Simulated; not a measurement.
A plane-wave DFT run (scalar-relativistic PAW potentials unless the input names others): input and command.

```yaml
crystal:
  lattice:
    - [3.86925363, 0.0, 0.0]
    - [0.0, 3.908337, 0.0]
    - [0.0, 0.0, 3.908337]
  atoms:
    - { symbol: Li, position: [0.0, 0.5, 0.5] }
    - { symbol: Li, position: [0.5, 0.0, 0.5] }
    - { symbol: Li, position: [0.5, 0.5, 0.0] }
    - { symbol: Cl, position: [0.0, 0.0, 0.0] }
    - { symbol: O, position: [0.5, 0.5, 0.5] }
basis:
  ecutwfc: 420
kpoints:
  mp_grid: { grid: [6, 6, 6] }
hamiltonian:
  xc: pbe
scf:
  occupations: { method: tetrahedron_uncorrected }
  algorithm: direct_min
output:
  forces: true
  eigenvalues: true
  stress: true
```

```bash
dft run input.yaml --threads 1 --pin off --max-ram 1228MiB --backend cpu --events-out ev --progress --plain --runs-dir out
```

Abridged log:
```
Error: inconsistent input (scf.algorithm, scf.occupations.method): direct minimisation with tetrahedron occupations — the free energy that is minimised is that of smeared or fixed occupations, and a tetrahedron fill has neither; use a smearing scheme or fixed occupations, or the default algorithm without scf.convergence.dm_fallback
```

Apart from outputs and empty bands, the input differs from a reference run on usual settings in scf.algorithm: not typed → "direct_min"; scf.occupations.width: 0.05 → not typed; scf.occupations.method: "gaussian" → "tetrahedron_uncorrected". The reference, at the same geometry (not necessarily relaxed), gave pressure -0.36 GPa, largest force 0.000 eV/Å, gap on the mesh 4.79 eV. The program refused this input.